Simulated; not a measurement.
# AlCu: moving Al off its site

AlCu, Pm-3m, a = 2.998 Å (as given, not relaxed at this level: -4.8 GPa). The structure is a Materials Project entry; whether it is the stable form wasn't checked. The program: PBEsol, PAW, 420 eV, Γ-centred 16×16×16 mesh on 2 atoms, Gaussian smearing 0.15 eV; no spin polarisation.

```xyz
2
Lattice="2.9975 0.0000 0.0000 0.0000 2.9975 0.0000 0.0000 0.0000 2.9975" Properties=species:S:1:pos:R:3 pbc="T T T"
Al    0.0000    0.0000    0.0000
Cu    1.4988    1.4988    1.4988
```

Atom 1 (Al) moves by x along the unit vector (-1.000, 0.000, 0.000), with its periodic images; all else is held. y is the free energy of the cell over the start, F the force along the path summed over the moved atoms. Symmetry makes y even in x.

```
  x (Å) y (meV) F (eV/Å)
-0.5000    460.8      1.82
-0.2500    115.5      0.93
 0.0000      0.0      0.00
 0.0625      7.2     -0.23
 0.1250        ?         ?
 0.1875     64.9     -0.69
 0.3125    180.5     -1.16
 0.3750    260.0     -1.38
 0.4375    353.5     -1.61
```

Question: Fit y = c2 x² + c4 x⁴ to the energies of the other rows, give the force constant, and predict energy and force of the missing row.

Answer: Least squares on the rows shown. y = 1852.8 x² − 36.164 x⁴. The force constant is 2 c2 = 3.71 eV/Å², for the cell as given, at -4.8 GPa (for all images moving together, not for a lone atom). With two atoms in a cubic cell this is the optical mode at Γ (in a metal it hangs on mesh and smearing): ω = 521.5 √(2 c2/μ) = 231 cm⁻¹ for μ = 18.94 u. The force −dy/dx at the missing row is -0.46 eV/Å (computed -0.46). At x = 0.1250 the fit asked for gives 28.9 meV. The run gave 28.8 meV, so the fit is 0.1 meV too high, within the rms miss on the fitted rows (0.1 meV).

The well is almost perfectly harmonic: even at the largest displacement the quartic term is only a slight softening of a restoring force that grows nearly in proportion to x. Because the Al sublattice moves rigidly against the Cu sublattice, all Al–Al and Cu–Cu distances stay fixed, and the curvature measures the Al–Cu interaction alone. Each shift shortens some Al–Cu contacts and lengthens their opposite partners. Inversion symmetry cancels the odd terms, so the stiffening of the compressed contacts is largely offset by the weakening of the stretched ones. Metallic screening also removes the long-range dipole field that would split this mode in a polar insulator, leaving it threefold degenerate at Γ.

The negative pressure means the cell is under tension, so the mode would probably stiffen if the lattice contracted to equilibrium. The positive curvature shows that the CsCl-type arrangement resists this sublattice shift, but it doesn't exclude instabilities at other wavevectors or under shear.

Time and hardware: 9 of the runs behind this (PBEsol single point; inputs of 2 atoms) needed 7.9 to 22 s of wall time each (median 14 s), on one thread of AMD EPYC 7R43 (Zen 3) or Intel Xeon Platinum 8259CL (Skylake/Cascade Lake). Launch command: `dft run input.yaml --threads 1 --pin off --max-ram 2560MiB --backend cpu --events-out ev --progress --plain --runs-dir out`. The hosts were shared, so the times are rough. The program was a development build.
